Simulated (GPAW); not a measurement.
# RbCl (Fm-3m) in GPAW: settings compared, part 2 of 2

GPAW 26.7.0. The steps go on from the part before.

### 4 Dielectric tensor, PBE

Contents of run.py:

```python
import numpy as np
from ase import Atoms
from ase.dft.bandgap import bandgap
from ase.io import write
from gpaw import GPAW, PW
from gpaw.response.df import DielectricFunction

atoms = Atoms(['Rb', 'Cl'],
              cell=[[0.0, 3.274, 3.274],
                    [3.274, 0.0, 3.274],
                    [3.274, 3.274, 0.0]],
              scaled_positions=[[0.0, 0.0, 0.0],
                                [0.5, 0.5, 0.5]],
              pbc=True)

calc = GPAW(mode=PW(450),
            xc='PBE',
            kpts={'size': (6, 6, 6), 'gamma': True},
            occupations={'name': 'fermi-dirac', 'width': 0.001},
            nbands=16,
            convergence={'density': 1e-06},
            maxiter=150,
            txt='gpaw.txt')
atoms.calc = calc
energy = atoms.get_potential_energy()
calc.write('gs.gpw')
write('result.traj', atoms)
print(f'Energy: {energy:.6f} eV')
print('Fermi level:', round(calc.get_fermi_level(), 4), 'eV')
print(f'Gap: {bandgap(calc)[0]:.4f} eV, direct: {bandgap(calc, direct=True)[0]:.4f} eV')

for size in [(13, 13, 13), (18, 18, 18)]:
    name = 'x'.join(str(n) for n in size)
    dense = calc.fixed_density(kpts={'size': size, 'gamma': True},
                               nbands=34, convergence={'bands': 28, 'eigenstates': 1e-7},
                               update_fermi_level=True, txt=f'dense-{name}.txt')
    dense.write(f'{name}.gpw', mode='all')
    df = DielectricFunction(f'{name}.gpw', frequencies=np.array([0.0]), hilbert=False, eta=0.001,
                            ecut=80, nbands=28, intraband=False, txt=f'df-{name}.txt')
    for xc in ['RPA', 'LR0.3', 'Bootstrap']:
        for direction in ['x', 'y', 'z', [0, 1, 1], [1, 0, 1], [1, 1, 0]]:
            e0, e = df.get_macroscopic_dielectric_constant(xc=xc, direction=direction)
            print(f'{name} {xc} {direction}: {e0:.4f} without, {e:.4f} with local fields')
```

Potentials or basis: GPAW PAW data sets (gpaw-data 1.2.1), pw.

Command:

```sh
$ OMP_NUM_THREADS=1 python run.py
```

gpaw.txt:

```text
__  _  _
 | _ |_)|_||  |
 |__||  | ||/\| - 26.7.0

Input parameters:
  mode=PW(ecut=450.00000000000006),
  convergence={'density': 1e-06},
  kpts=MonkhorstPack(size=(6, 6, 6), gamma=True),
  maxiter=150,
  nbands=16,
  occupations=Occupations(name='fermi-dirac', width=0.001),
  xc=XC(name='PBE')

Diagonalizing LCAO Hamiltonian
Converting LCAO to pw mode

                 Cl

       Rb

Atoms  # Å, Bohr magnetons
|   | symbol |        x |        y |        z |    initial magnetic moments |
|---|--------|----------|----------|----------|-----------------------------|
| 0 |     Rb | 0.000000 | 0.000000 | 0.000000 | ( 0.0000,  0.0000,  0.0000) |
| 1 |     Cl | 3.274000 | 3.274000 | 3.274000 | ( 0.0000,  0.0000,  0.0000) |

Unit cell  # Å
| periodic |        x |        y |        z |  lengths |    angles |
|----------|----------|----------|----------|----------|-----------|
|      yes | 0.000000 | 3.274000 | 3.274000 | 4.630135 | 60.000000 |
|      yes | 3.274000 | 0.000000 | 3.274000 | 4.630135 | 60.000000 |
|      yes | 3.274000 | 3.274000 | 0.000000 | 4.630135 | 60.000000 |

Number of symmetries: 48
Symmetry operations  # r_c * U_cc + t_c -> r_c
|    | kind |            matrix            |
|----|------|------------------------------|
|  0 |  σ   |  1, 0, 0,  1, 0,-1,  1,-1, 0 |
|  1 |  C2  |  1, 0, 0,  1,-1, 0,  1, 0,-1 |
|  2 |  E   |  1, 0, 0,  0, 1, 0,  0, 0, 1 |
|  3 |  σ   |  1, 0, 0,  0, 0, 1,  0, 1, 0 |
|  4 |  C4  |  1, 0,-1,  1, 0, 0,  1,-1, 0 |
|  5 |  S6  |  1, 0,-1,  1,-1, 0,  1, 0, 0 |
|  6 |  σ   |  1, 0,-1,  0, 1,-1,  0, 0,-1 |
|  7 |  C3  |  1, 0,-1,  0, 0,-1,  0, 1,-1 |
[... 149 lines left out ...]
  Good broyden scale: 1.0
  Trust region scale: 1.0
  Backstep threshold: 4.0
  History deletion threshold: 6.0
  Fourier metric: weight=20.0, sigma=0.015

occupation numbers:
  Fermi-Dirac:
    width: 0.0010  # eV

poisson solver:
  ecut: 3600.0000000000005  # eV

xc functional:
  name: PBE with 2 nearest neighbor stencil

convergence criteria:
- Maximum integral of absolute [dens]ity change: 1e-06 electrons / valence electron
- Maximum [total energy] change in last 3 cyles: 0.0005 eV / valence electron
- Maximum integral of absolute [eigenst]ate change: 4e-08 eV^2 / valence electron
maximum number of iterations: 150

SCF iterations
|iter     | |      energy | eigst |  dens |
|---------|-|-------------|-------|-------|
|iter:   1| |   -6.805596 | -0.95 |       |
|iter:   2| |   -6.756655 | -2.94 | -1.25 |
|iter:   3| |   -6.580184 | -2.06 | -1.28 |
|iter:   4| |   -6.588362 | -3.60 | -1.72 |
|iter:   5| |   -6.591603 | -4.09 | -2.11 |
|iter:   6| |   -6.591688c| -5.63 | -3.02 |
|iter:   7| |   -6.591705c| -6.45 | -3.44 |
|iter:   8| |   -6.591705c| -7.46c| -4.17 |
|iter:   9| |   -6.591705c| -7.98c| -5.11 |
|iter:  10| |   -6.591705c| -8.30c| -5.52 |
|iter:  11| |   -6.591705c| -9.47c| -6.80c|

Converged in 11 steps
Energy contributions relative to reference atoms: (reference = -93658.301819)

Energy contributions:
  Kinetic:           9.343633
  Coulomb:          -8.684673
  Zero:             -0.051029
  External:          0.000000
  Xc:               -7.199636
  Entropy:          -0.000000
  Spinorbit:         0.000000
  ----------------------------
  Free energy:      -6.591705
  Extrapolated:     -6.591705

dipole moment: (-25.069682, -25.069682, -25.069682)  # |e|*Ang

Fermi level: 1.754
Eigenvalues  # (at kpt = [0.000, 0.000, 0.000])
| band index |      eig [eV] | occ [0-2] |
|------------|---------------|-----------|
|          0 |       -24.021 |     2.000 |
|          1 |       -12.149 |     2.000 |
|          2 |        -8.082 |     2.000 |
|          3 |        -8.082 |     2.000 |
|          4 |        -8.082 |     2.000 |
|          5 |        -0.142 |     2.000 |
[... 8 lines left out ...]
|         14 |        12.012 |     0.000 |
|         15 |        16.785 |     0.000 |

Gap: 5.051 eV
Transition (v -> c):
  (s=0, k=0, n=7, [0.00, 0.00, 0.00]) -> (s=0, k=0, n=8, [0.00, 0.00, 0.00])
No difference between direct/indirect transitions
# Writing to gs.gpw (mode='')
```

stdout:

```text
Energy: -6.591705 eV
Fermi level: 1.7537 eV
Gap: 5.0511 eV, direct: 5.0511 eV
13x13x13 RPA x: 2.5885 without, 2.1872 with local fields
13x13x13 RPA y: 2.5885 without, 2.1872 with local fields
13x13x13 RPA z: 2.5885 without, 2.1872 with local fields
[... 22 lines left out ...]
18x18x18 LR0.3 y: 2.5885 without, 2.2277 with local fields
18x18x18 LR0.3 z: 2.5885 without, 2.2277 with local fields
18x18x18 LR0.3 [0, 1, 1]: 2.5885 without, 2.2277 with local fields
18x18x18 LR0.3 [1, 0, 1]: 2.5885 without, 2.2277 with local fields
18x18x18 LR0.3 [1, 1, 0]: 2.5885 without, 2.2277 with local fields
18x18x18 Bootstrap x: 2.5885 without, 2.7437 with local fields
18x18x18 Bootstrap y: 2.5885 without, 2.7437 with local fields
18x18x18 Bootstrap z: 2.5885 without, 2.7437 with local fields
18x18x18 Bootstrap [0, 1, 1]: 2.5885 without, 2.7437 with local fields
18x18x18 Bootstrap [1, 0, 1]: 2.5885 without, 2.7437 with local fields
18x18x18 Bootstrap [1, 1, 0]: 2.5885 without, 2.7437 with local fields
```

What came out:

- Free energy: -6.5917 eV
- Band gap on the k mesh: 5.05 eV, direct
- Electronic dielectric tensor (diagonal): 2.19

Electronic dielectric tensor:
```
2.19 0.00 0.00
0.00 2.19 0.00
0.00 0.00 2.19
```

Caveat: the long-wavelength limit can be off by a per cent or two.

### 5 Equation of state, PBE

Contents of run.py:

```python
from ase import Atoms
from ase.eos import EquationOfState
from ase.io import Trajectory
from ase.units import GPa
from gpaw import GPAW, PW

atoms = Atoms(['Rb', 'Cl'],
              cell=[[0.0, 3.274, 3.274],
                    [3.274, 0.0, 3.274],
                    [3.274, 3.274, 0.0]],
              scaled_positions=[[0.0, 0.0, 0.0],
                                [0.5, 0.5, 0.5]],
              pbc=True)

traj = Trajectory('eos.traj', 'w')
volumes, energies = [], []
for x in [0.94, 0.96, 0.98, 1.0, 1.02, 1.04, 1.06]:
    a = atoms.copy()
    a.set_cell(atoms.cell * x**(1 / 3), scale_atoms=True)
    calc = GPAW(mode=PW(600),
                xc='PBE',
                kpts={'size': (7, 7, 7), 'gamma': True},
                occupations={'name': 'fermi-dirac', 'width': 0.05},
                nbands=16,
                convergence={'density': 1e-05, 'energy': 1e-05},
                maxiter=150,
                txt=f'eos-{x:.2f}.txt')
    a.calc = calc
    energies.append(a.get_potential_energy(force_consistent=True))
    volumes.append(a.get_volume())
    p = -a.get_stress()[:3].mean() / GPa
    calc.write(f'eos-{x:.2f}.gpw')
    traj.write(a)
    print(f'{x:.2f} {volumes[-1]:10.4f} A^3 {energies[-1]:14.6f} eV {p:9.3f} GPa', flush=True)

v0, e0, B = EquationOfState(volumes, energies, eos='birchmurnaghan').fit()
print(f'V0 = {v0:.4f} A^3, E0 = {e0:.6f} eV, B0 = {B / GPa:.2f} GPa')
```

Potentials or basis: GPAW PAW data sets (gpaw-data 1.2.1), pw.

Command:

```sh
$ OMP_NUM_THREADS=1 python run.py
```

Output:

```text
__  _  _
 | _ |_)|_||  |
 |__||  | ||/\| - 26.7.0

Input parameters:
  mode=PW(ecut=600.0),
  convergence={'density': 1e-05, 'energy': 1e-05},
  kpts=MonkhorstPack(size=(7, 7, 7), gamma=True),
  maxiter=150,
  nbands=16,
  occupations=Occupations(name='fermi-dirac', width=0.05),
  xc=XC(name='PBE')

Diagonalizing LCAO Hamiltonian
Converting LCAO to pw mode

                 Cl

       Rb

Atoms  # Å, Bohr magnetons
|   | symbol |        x |        y |        z |    initial magnetic moments |
|---|--------|----------|----------|----------|-----------------------------|
| 0 |     Rb | 0.000000 | 0.000000 | 0.000000 | ( 0.0000,  0.0000,  0.0000) |
| 1 |     Cl | 3.207165 | 3.207165 | 3.207165 | ( 0.0000,  0.0000,  0.0000) |

Unit cell  # Å
| periodic |        x |        y |        z |  lengths |    angles |
|----------|----------|----------|----------|----------|-----------|
|      yes | 0.000000 | 3.207165 | 3.207165 | 4.535616 | 60.000000 |
|      yes | 3.207165 | 0.000000 | 3.207165 | 4.535616 | 60.000000 |
|      yes | 3.207165 | 3.207165 | 0.000000 | 4.535616 | 60.000000 |

Number of symmetries: 48
Symmetry operations  # r_c * U_cc + t_c -> r_c
|    | kind |            matrix            |
|----|------|------------------------------|
|  0 |  σ   |  1, 0, 0,  1, 0,-1,  1,-1, 0 |
|  1 |  C2  |  1, 0, 0,  1,-1, 0,  1, 0,-1 |
|  2 |  E   |  1, 0, 0,  0, 1, 0,  0, 0, 1 |
|  3 |  σ   |  1, 0, 0,  0, 0, 1,  0, 1, 0 |
|  4 |  C4  |  1, 0,-1,  1, 0, 0,  1,-1, 0 |
|  5 |  S6  |  1, 0,-1,  1,-1, 0,  1, 0, 0 |
|  6 |  σ   |  1, 0,-1,  0, 1,-1,  0, 0,-1 |
|  7 |  C3  |  1, 0,-1,  0, 0,-1,  0, 1,-1 |
|  8 |  S6  |  1,-1, 0,  1, 0, 0,  1, 0,-1 |
|  9 |  C4  |  1,-1, 0,  1, 0,-1,  1, 0, 0 |
| 10 |  C3  |  1,-1, 0,  0,-1, 1,  0,-1, 0 |
| 11 |  σ   |  1,-1, 0,  0,-1, 0,  0,-1, 1 |
| 12 |  σ   |  0, 1, 0,  1, 0, 0,  0, 0, 1 |
| 13 |  C4  |  0, 1, 0,  0, 1,-1, -1, 1, 0 |
| 14 |  C3  |  0, 1, 0,  0, 0, 1,  1, 0, 0 |
| 15 |  S6  |  0, 1, 0, -1, 1, 0,  0, 1,-1 |
| 16 |  C2  |  0, 1,-1,  1, 0,-1,  0, 0,-1 |
| 17 |  σ   |  0, 1,-1,  0, 1, 0, -1, 1, 0 |
| 18 |  S4  |  0, 1,-1,  0, 0,-1,  1, 0,-1 |
| 19 |  C4  |  0, 1,-1, -1, 1, 0,  0, 1, 0 |
| 20 |  C3  |  0, 0, 1,  1, 0, 0,  0, 1, 0 |
| 21 |  σ   |  0, 0, 1,  0, 1, 0,  1, 0, 0 |
| 22 |  S6  |  0, 0, 1,  0,-1, 1, -1, 0, 1 |
| 23 |  C4  |  0, 0, 1, -1, 0, 1,  0,-1, 1 |
| 24 |  S4  |  0, 0,-1,  1, 0,-1,  0, 1,-1 |
| 25 |  C3  |  0, 0,-1,  0, 1,-1,  1, 0,-1 |
| 26 |  C2  |  0, 0,-1,  0,-1, 0, -1, 0, 0 |
| 27 |  S6  |  0, 0,-1, -1, 0, 0,  0,-1, 0 |
| 28 |  S4  |  0,-1, 1,  1,-1, 0,  0,-1, 0 |
| 29 |  C4  |  0,-1, 1,  0, 0, 1, -1, 0, 1 |
| 30 |  C2  |  0,-1, 1,  0,-1, 0,  1,-1, 0 |
| 31 |  σ   |  0,-1, 1, -1, 0, 1,  0, 0, 1 |
| 32 |  C3  |  0,-1, 0,  1,-1, 0,  0,-1, 1 |
[... 95 lines left out ...]
      rc: 0.25  # [Å]
      lmax: 2
    cutoffs:
      filter: 1.40  # [Å]
      core: 1.49  # [Å]
    projectors
    | kind |    occ | energy [eV] | rcut [Å] |
    |------|--------|-------------|----------|
    |   3s |  2.000 |     -20.689 |    0.794 |
    |   3p |  5.000 |      -8.594 |    0.794 |
    |    s |        |       6.523 |    0.794 |
    |    p |        |      18.617 |    0.794 |
    |    d |        |       0.000 |    0.794 |

    Using partial waves for Cl as LCAO basis

Reference energy: -93658.301819  # eV

eigensolver:
  PPCG
  Converge bands: occupied
  niter=2

density mixing:
  MSR1-Mixer
  Pratt-step length: 0.05
  Maximum mixing coefficient: 0.75
  Old densities: 10
  SVD Regularization: 0.005
  Good broyden scale: 1.0
  Trust region scale: 1.0
  Backstep threshold: 4.0
  History deletion threshold: 6.0
  Fourier metric: weight=20.0, sigma=0.015

occupation numbers:
  Fermi-Dirac:
    width: 0.0500  # eV

poisson solver:
  ecut: 4800.0  # eV

xc functional:
  name: PBE with 2 nearest neighbor stencil

convergence criteria:
- Maximum integral of absolute [dens]ity change: 1e-05 electrons / valence electron
- Maximum [total energy] change in last 3 cyles: 1e-05 eV / valence electron
- Maximum integral of absolute [eigenst]ate change: 4e-08 eV^2 / valence electron
maximum number of iterations: 150

SCF iterations
|iter     | |      energy | eigst |  dens |
|---------|-|-------------|-------|-------|
|iter:   1| |   -6.762231 | -0.84 |       |
|iter:   2| |   -6.716630 | -2.85 | -1.26 |
|iter:   3| |   -6.551867 | -2.07 | -1.30 |
|iter:   4| |   -6.560002 | -3.65 | -1.74 |
|iter:   5| |   -6.563196 | -4.08 | -2.12 |
|iter:   6| |   -6.563270 | -5.64 | -3.07 |
|iter:   7| |   -6.563285c| -6.44 | -3.48 |
|iter:   8| |   -6.563285c| -7.41c| -4.19 |
|iter:   9| |   -6.563285c| -7.91c| -5.13c|

Converged in 9 steps
Energy contributions relative to reference atoms: (reference = -93658.301819)

Energy contributions:
  Kinetic:          11.278460
  Coulomb:         -10.236857
  Zero:             -0.011700
  External:          0.000000
  Xc:               -7.593188
  Entropy:           0.000000
  Spinorbit:         0.000000
  ----------------------------
  Free energy:      -6.563285
  Extrapolated:     -6.563285

dipole moment: (-24.554749, -24.554749, -24.554749)  # |e|*Ang

Fermi level: 2.224
Eigenvalues  # (at kpt = [0.000, 0.000, 0.000])
| band index |      eig [eV] | occ [0-2] |
|------------|---------------|-----------|
|          0 |       -23.525 |     2.000 |
|          1 |       -11.856 |     2.000 |
|          2 |        -7.585 |     2.000 |
|          3 |        -7.585 |     2.000 |
|          4 |        -7.585 |     2.000 |
|          5 |         0.216 |     2.000 |
[... 8 lines left out ...]
|         14 |        12.560 |     0.000 |
|         15 |        17.601 |     0.000 |

Gap: 5.257 eV
Transition (v -> c):
  (s=0, k=0, n=7, [0.00, 0.00, 0.00]) -> (s=0, k=0, n=8, [0.00, 0.00, 0.00])
No difference between direct/indirect transitions

Stress tensor  # eV/Ang^3
|         x |         y |         z |
|-----------|-----------|-----------|
| -0.015865 |  0.000000 |  0.000000 |
|  0.000000 | -0.015865 |  0.000000 |
|  0.000000 |  0.000000 | -0.015865 |

# Writing to eos-0.94.gpw (mode='')
```

stdout:

```text
0.94    65.9772 A^3      -6.563285 eV     2.542 GPa
0.96    67.3810 A^3      -6.583825 eV     2.015 GPa
0.98    68.7847 A^3      -6.599996 eV     1.545 GPa
1.00    70.1885 A^3      -6.612258 eV     1.126 GPa
1.02    71.5923 A^3      -6.621022 eV     0.751 GPa
1.04    72.9961 A^3      -6.626675 eV     0.416 GPa
1.06    74.3998 A^3      -6.629526 eV     0.116 GPa
<dir> UserWarning: The minimum volume of your fit is not in your volumes.  You may not have a minimum in your dataset!
  warnings.warn(
V0 = 75.3063 A^3, E0 = -6.630023 eV, B0 = 14.24 GPa
```

What came out:

| Quantity | Value |
| --- | --- |
| Equilibrium volume | 37.65 Å³/atom (rough: see the caveat) |
| Bulk modulus | 14.2 GPa (rough) |

Energy against volume, from the lowest point:
| volume (Å³/atom) | energy (meV/atom) |
| --- | --- |
| 32.989 | 33.12 |
| 33.690 | 22.85 |
| 34.392 | 14.76 |
| 35.094 | 8.63 |
| 35.796 | 4.25 |
| 36.498 | 1.43 |
| 37.200 | 0.00 |

Caveat: the minimum lies near or beyond the end of the volumes run.

### 6 The runs side by side

```tsv
task	level	potentials or basis	spin	k mesh	cutoff (eV)	smearing	band path	band points	spin axis theta (degrees)	spin axis phi (degrees)	soc after scf	gap on the mesh (eV)	pressure (GPa)
band structure	PBEsol	PAW data sets generated in the run's folder for this functional, pw	off	7 × 7 × 7	600	fermi-dirac 0.05 eV	GXWKGLUWLK,UX	60	-	-	-	4.89	-0.1
band structure	PBEsol	PAW data sets generated in the run's folder for this functional, pw	SOC, no magnetisation	7 × 7 × 7	600	fermi-dirac 0.05 eV	GXWKGLUWLK,UX	60	0	0	second variation	4.84	-0.1
dielectric tensor	PBE	GPAW PAW data sets (gpaw-data 1.2.1), pw	off	6 × 6 × 6	450	fermi-dirac 0.001 eV	-	-	-	-	-	5.05	-
equation of state	PBE	GPAW PAW data sets (gpaw-data 1.2.1), pw	off	7 × 7 × 7	600	fermi-dirac 0.05 eV	-	-	-	-	-	-	-
```

Alike in all rows: cell as given.

Caveats: spin-orbit coupling was added after a scalar SCF, so levels and gaps hold it while energy, forces, pressure and moments don't (some runs); this program's spin-orbit splittings come out too wide for heavy elements (some runs); the long-wavelength limit can be off by a per cent or two (some runs); the minimum lies near or beyond the end of the volumes run (some runs).

Total energies depend on the potentials used, so only differences within one code and one set of settings carry meaning.

### 7 How close it comes

Step 4. Against the measured high-frequency dielectric constant of RbCl, 2.19 (80 K; a printed reference work, textbook), the calculated 2.19 is off by -0.1 %. That is within the rounding of the quoted value.
